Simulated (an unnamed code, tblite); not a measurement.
ZnGa₂S₄: GFN1-xTB, run from Python

These are simulated results from tblite 0.8.0, not measurements. The cell began as a database structure and was relaxed with r2SCAN in plane waves (unnamed code). It may be hypothetical. All runs are without spin polarisation.

It is tetragonal, I-4 (No. 82); a = 5.313 Å, c = 10.394 Å in the conventional setting, 20.95 Å³ an atom. Around Zn lie 4 S at 2.34 Å; around Ga lie 4 S at 2.28 Å; around Ga lie 4 S at 2.29 Å; around S lie 2 Ga at 2.28–2.29 Å and 1 Zn at 2.34 Å.

tblite solves periodic systems at the zone centre alone, so the script builds a cluster of 2×2×1 conventional cells (56 atoms), which folds in a coarse mesh of k points.

run.py reads:

```python
import json
from ase import Atoms
from ase.build import make_supercell
from ase.units import Bohr, GPa, Hartree
from tblite.interface import Calculator

atoms = Atoms(['Zn', 'Ga', 'Ga', 'S', 'S', 'S', 'S'],
              cell=[[-2.65626048, 2.65626048, 5.19680438], [2.65626048, -2.65626048, 5.19680438], [2.65626048, 2.65626048, -5.19680438]],
              scaled_positions=[[0.25, 0.75, 0.5], [0.0, 0.0, 0.0], [0.75, 0.25, 0.5], [0.378924316, 0.370204707, 0.509263424], [0.629795293, 0.139058717, 0.008719609], [0.860941283, 0.869660892, 0.490736576], [0.130339108, 0.621075684, 0.991280391]],
              pbc=True)
cluster = make_supercell(atoms, [[0, 2, 2], [2, 0, 2], [1, 1, 0]])
calc = Calculator('GFN1-xTB', cluster.numbers, cluster.positions / Bohr, lattice=cluster.cell[:] / Bohr, periodic=cluster.pbc)
calc.set('temperature', 0.02 / Hartree)
calc.set('max-iter', 150)
res = calc.singlepoint()
levels = res.get('orbital-energies') * Hartree
nv = round(res.get('orbital-occupations').sum() / 2)
cells = len(cluster) // len(atoms)
out = {'energy_per_cell': res.get('energy') * Hartree / cells, 'homo': levels[nv - 1], 'lumo': levels[nv],
       'stress': (-res.get('virial') * Hartree / cluster.get_volume() / GPa).tolist(), 'charges': res.get('charges')[:len(atoms)].tolist(), 'electrons': 2 * nv / cells}
json.dump(out, open('results.json', 'w'))
for key, value in out.items():
    print(key, value)
```

Command: `python run.py`.

Output:

```
------------------------------------------------------------
  cycle        total energy    energy error   density error
------------------------------------------------------------
      1     -145.6937384246  -1.4568184E+02   5.7014447E-01
      2     -145.9373175516  -2.4357913E-01   3.5661811E-01
      3     -148.2527738233  -2.3154563E+00   2.4888143E-01
      4     -149.0308617787  -7.7808796E-01   2.1716915E-02
      5     -149.0295490941   1.3126845E-03   2.1828415E-02
      6     -149.0355354938  -5.9863996E-03   5.5224504E-03
      7     -149.0359067906  -3.7129687E-04   5.6373132E-04
      8     -149.0359102613  -3.4706479E-06   1.5133576E-04
      9     -149.0359109220  -6.6073957E-07   9.9811509E-05
     10     -149.0359110733  -1.5127708E-07   2.1777746E-05
     11     -149.0359110739  -5.7895022E-10   4.7962911E-06
------------------------------------------------------------

energy_per_cell -506.9342134655525
homo -11.699297896849925
lumo -10.119516220596605
stress [[3.8106352918569755, -3.121848928780438e-06, -7.091026804408754e-07], [-3.121848928856308e-06, 3.810635320160622, 1.2684053600040083e-06], [-7.091026805310703e-07, 1.2684053599760776e-06, 3.608253480499404]]
charges [0.3526320662016649, 0.19857649142476547, 0.190708764482533, -0.18549368222543172, -0.18547797092065982, -0.18547316532842498, -0.18549267061545402]
electrons 32.0
```

The cycle table is in hartree for the whole cluster, and the lines after it are in eV (the energy for one cell). The printed stress is in GPa and positive in compression, and the pressure is its mean diagonal.

GFN1-xTB gives a gap of 1.58 eV. On the same cell, plane-wave PBE (unnamed code, 8×8×8 k points and the special points) gives a gap of 2.40 eV and r2SCAN a gap of 2.93 eV; on shared hosts these took about 57 and 120 core-seconds on the 7-atom cell. Semilocal gaps usually lie below measured ones. xTB was fitted to molecules, so gaps, charges and pressures of solids can be far off, and the gap also depends on the size of the cluster.

The same script was run on cells scaled at fixed shape and fractional coordinates:

```tsv
volume (Å³/atom)	energy (meV/atom)	pressure (GPa, positive in compression)	gap (eV)
18.44	162.3	18.70	2.06
19.70	52.2	9.91	1.79
20.95	0.0	3.74	1.58
22.21	-11.2	-0.65	1.40
23.47	6.9	-3.81	1.25
```

A Birch-Murnaghan fit puts the minimum at 21.99 Å³/atom, 5.0 % above the given cell, with a bulk modulus of 68.5 GPa at fixed shape.

xTB was fitted mostly to molecules, and a small cluster samples few k points, so gaps, pressures and kinks along a curve can be far from a solid's.

The runs are scalar-relativistic, without spin-orbit coupling.
